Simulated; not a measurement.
CrBr2, 3 atoms in the cell. The structure is monoclinic, space group C2/m (No. 12). The conventional cell has a = 7.489 Å, b = 3.662 Å, c = 6.507 Å, α = 90.00°, β = 96.41°, γ = 90.00°. Br (site symmetry m) is surrounded by 2 Cr at 2.55 Å. Cr (site symmetry 2/m) has 4 Br at 2.55 Å as nearest neighbours. The cell is a database's computed one.

- Program: an electronic-structure code
- Task: single point
- Functional: PBEsol
- Potentials or basis: built-in PAW
- Cutoff: 420 eV (not typed: the program's choice for these potentials)
- k mesh: 7 × 7 × 4
- Occupations: fermi-dirac, width 0.05 eV
- Spin: collinear spin, program default start
- Fixed moment: 0 μB

Potentials or basis: built-in PAW.

The run is started by

```sh
$ dft run input.yaml --threads 2 --pin off --max-ram 5632MiB --backend cpu --events-out ev --progress --plain --runs-dir out
```

Hardware: 2 threads of Arm Neoverse V2, on a shared host.

**Question.** How long does it take, and how much memory?

**Answer.** Run time: 4.7 s on 2 threads of Arm Neoverse V2 (shared host), peak memory 0.42 GiB. Counts: scf iterations 17, plane waves 1723, k points 60, bands 18.
